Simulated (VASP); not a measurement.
Runs of VASP 6.6.1 on SrSi3Au. The structure is tetragonal, space group I4mm (No. 107). The conventional cell has a = 4.428 Å, b = 4.428 Å, c = 9.910 Å, α = 90.00°, β = 90.00°, γ = 90.00°. Around Au (site symmetry 4mm) lie 5 Si at 2.52 to 2.53 Å. Around Sr (site symmetry 4mm) lie 13 Si at 3.27 to 3.76 Å and 5 Au at 3.40 to 3.63 Å. Si (site symmetry 2mm) is surrounded by 2 Au at 2.53 Å and 2 Si at 2.53 Å. Si (site symmetry 4mm) is surrounded by 1 Au at 2.52 Å and 4 Si at 2.53 Å. The cell is a database's computed one.

| task | level | cell | cutoff (eV) | smearing | gap on the mesh (eV) | pressure (GPa) | relaxed volume (Å³/atom) |
| --- | --- | --- | --- | --- | --- | --- | --- |
| relaxation of cell and atoms | BLYP+D3 | relaxed | 600 | fermi-dirac 0.05 eV | none | 0.0 | 19.98 |
| relaxation of cell and atoms | BLYP+D4 | relaxed | 600 | fermi-dirac 0.05 eV | none | 0.0 | (a) |
| single point | PBE | as given | 520 | gaussian 0.014 eV | none | 1.2 | - |
| relaxation of cell and atoms | BLYP+D3(BJ) | relaxed | 600 | fermi-dirac 0.05 eV | none | 0.0 | 19.14 |

Alike in all rows: potentials or basis VASP PAW PBE potentials, release 64 (Au, Sr_sv, Si); no spin polarisation; k mesh 9 × 9 × 9.

**Question.** Estimate the missing entries.

**Answer.** (a) 19.68.

Caveats: the PAW data sets were made with another functional, which shifts forces and pressure a little (some runs); pairwise dispersion overbinds metals, which lowers pressure and volume (some runs).

A k mesh can miss the band edges, and the runs leave out spin-orbit coupling on Au, Sr.

A gap of «none» marks a metal or a gap under the smearing width.

Wall time of the runs with 5 atoms in the input: PBE single point, 14 min; BLYP+D3(BJ) cell relaxation, 24 min; BLYP+D3 cell relaxation, 28 min; BLYP+D4 cell relaxation, 32 min. They ran on one MPI rank of AMD EPYC 7R13 (Zen 3). Launch command: `mpirun -np 1 vasp_std > vasp.out`. This isn't a like-for-like benchmark. The hosts were shared, so the times are rough.
